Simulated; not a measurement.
AlAgS2 (started from an entry of an open crystallographic database) was relaxed with 5 functionals, cell and atoms free, the symmetry of the start kept (meshes: PBE 12×12×4, r2SCAN 12×12×4, PBEsol 12×12×4, LDA 12×12×4, HSE06 6×6×2). Spin-unpolarised throughout; all numbers are computed.

The LDA result:
```cif
data_structure
_symmetry_space_group_name_H-M 'P3m1'
_symmetry_Int_Tables_number 156
_cell_length_a 3.4669
_cell_length_b 3.4669
_cell_length_c 6.6729
_cell_angle_alpha 90.000
_cell_angle_beta 90.000
_cell_angle_gamma 120.000
_cell_volume 69.46
loop_
_atom_site_label
_atom_site_type_symbol
_atom_site_symmetry_multiplicity
_atom_site_Wyckoff_symbol
_atom_site_fract_x
_atom_site_fract_y
_atom_site_fract_z
_atom_site_occupancy
Al1 Al 1 a 0.00000 0.00000 0.00807 1
Ag1 Ag 1 b 0.33333 0.66667 0.54665 1
S1 S 1 b 0.33333 0.66667 0.19281 1
S2 S 1 c 0.66667 0.33333 0.79747 1
```

It is trigonal, P3m1 (No. 156); conventional cell a = 3.467 Å, c = 6.673 Å, 17.36 Å³ an atom. Around Al lie 6 S at 2.35–2.45 Å; around Ag lie 4 S at 2.36–2.61 Å; around S lie 3 Al at 2.35 Å and 1 Ag at 2.36 Å; around S lie 3 Al at 2.45 Å and 3 Ag at 2.61 Å.

(1) What lattice does PBE give?

(2) What lattice does r2SCAN give?

(3) Held at the r2SCAN cell, what mean stress do LDA and PBE find, and does its sign point to their own minimum?

Results:

(1) a = 3.542 Å, c = 6.879 Å; the volume differs by +7.6 % from LDA's. Around Al lie 6 S at 2.39–2.48 Å; around Ag lie 4 S at 2.44–2.72 Å; around S lie 3 Al at 2.39 Å and 1 Ag at 2.44 Å (further sites aren't listed).

(2) a = 3.517 Å, c = 6.853 Å; the volume differs by +5.7 % from LDA's. Al is surrounded by 6 S at 2.38–2.46 Å; Ag is surrounded by 4 S at 2.42–2.71 Å; S is surrounded by 3 Al at 2.38 Å and 1 Ag at 2.42 Å (further sites aren't listed).

(3) Yes. LDA -4.57 GPa, and its relaxed volume is -5.4 % from r2SCAN's; PBE +1.52 GPa, and its relaxed volume is +1.8 % from r2SCAN's. Compression counts positive, so a positive stress asks for a larger cell.

Wall time of the runs with 4 atoms in the input: LDA single point, 4.3 s; PBE band structure, 5.7 s; PBE relaxation, 17 s; LDA relaxation, 18 s; PBEsol relaxation, 19 s; r2SCAN relaxation, 36 s; HSE06 relaxation, 2 min. They ran on 2 threads (processor not recorded). Launch command: `dft run input.yaml --threads 2 --pin off --max-ram 2211MiB --backend cpu --events-out ev --progress --plain --runs-dir out`. This isn't a like-for-like benchmark. The program was a development build.
